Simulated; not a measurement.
## Calculated 33S NMR of the central transition for SiS2

Cell: a Materials Project structure (computed, not necessarily an observed phase), taken as it stands.

Space group P2_1/c (No. 14); a = 6.4240, b = 7.9469, c = 5.8796 Å, β = 104.07°.

| site | Wyckoff | site symmetry | x | y | z |
| --- | --- | --- | --- | --- | --- |
| Si | 4e | 1 | 0.1166 | 0.3645 | 0.6126 |
| S5 | 4e | 1 | 0.2214 | 0.6032 | 0.5144 |
| S9 | 4e | 1 | 0.2423 | 0.1464 | 0.4842 |

One atom of each set is listed.

Level of theory: DFT, r2SCAN, plane waves and PAW, scalar-relativistic, 500 eV cutoff, Γ-centred 5×4×5 k-points, Fermi–Dirac smearing 0.02 eV.

33S has I = 3/2 and Q = -69.40 mb (Pyykkö 2018); at 16.4 T its Larmor frequency is ν₀ = 53.7 MHz. Only the quadrupole interaction is simulated: positions count from each site's isotropic chemical shift, and shift anisotropy, dipolar and J coupling are left out.

(1) Simulate the second-order pattern (static powder, Gaussian broadening 90 kHz) of site S9 (2 Si at 2.13–2.14 Å, angle 108°).

## Answers

(1) The calculation gives C_Q = 22.8 MHz and η = 0.77, so ν_Q = 11.4 MHz and the centre of gravity lies at -5401 ppm (-290 kHz).

```json
{"offset (kHz)": "-1569.0", "height": "0"}
{"offset (kHz)": "-1506.8", "height": "1"}
{"offset (kHz)": "-1444.6", "height": "12"}
{"offset (kHz)": "-1382.3", "height": "28"}
{"offset (kHz)": "-1320.1", "height": "34"}
{"offset (kHz)": "-1257.9", "height": "35"}
{"offset (kHz)": "-1195.7", "height": "36"}
{"offset (kHz)": "-1133.5", "height": "37"}
{"offset (kHz)": "-1071.3", "height": "38"}
{"offset (kHz)": "-1009.1", "height": "39"}
{"offset (kHz)": "-946.9", "height": "40"}
{"offset (kHz)": "-884.7", "height": "42"}
{"offset (kHz)": "-822.4", "height": "44"}
{"offset (kHz)": "-760.2", "height": "46"}
{"offset (kHz)": "-698.0", "height": "48"}
{"offset (kHz)": "-635.8", "height": "50"}
{"offset (kHz)": "-573.6", "height": "53"}
{"offset (kHz)": "-511.4", "height": "56"}
{"offset (kHz)": "-449.2", "height": "60"}
{"offset (kHz)": "-387.0", "height": "65"}
{"offset (kHz)": "-324.8", "height": "72"}
{"offset (kHz)": "-262.5", "height": "83"}
{"offset (kHz)": "-200.3", "height": "100"}
{"offset (kHz)": "-138.1", "height": "98"}
{"offset (kHz)": "-75.9", "height": "89"}
{"offset (kHz)": "-13.7", "height": "87"}
{"offset (kHz)": "48.5", "height": "90"}
{"offset (kHz)": "110.7", "height": "98"}
{"offset (kHz)": "172.9", "height": "98"}
{"offset (kHz)": "235.1", "height": "71"}
{"offset (kHz)": "297.4", "height": "46"}
{"offset (kHz)": "359.6", "height": "38"}
{"offset (kHz)": "421.8", "height": "36"}
{"offset (kHz)": "484.0", "height": "33"}
{"offset (kHz)": "546.2", "height": "32"}
{"offset (kHz)": "608.4", "height": "30"}
{"offset (kHz)": "670.6", "height": "25"}
{"offset (kHz)": "732.8", "height": "10"}
{"offset (kHz)": "795.0", "height": "1"}
{"offset (kHz)": "857.3", "height": "0"}
```

With ν_Q/ν₀ up to 0.21, terms beyond second order are no longer negligible.

Time and hardware: a run of the calculation behind this (12 atoms in its input) took 40 s of wall time on one thread of Intel Xeon 6975P-C (Granite Rapids). Command: `dft run input.yaml --threads 1 --pin off --max-ram 2560MiB --backend cpu --events-out ev --progress --plain --runs-dir out`. The host was shared with other jobs. The program was a development build.
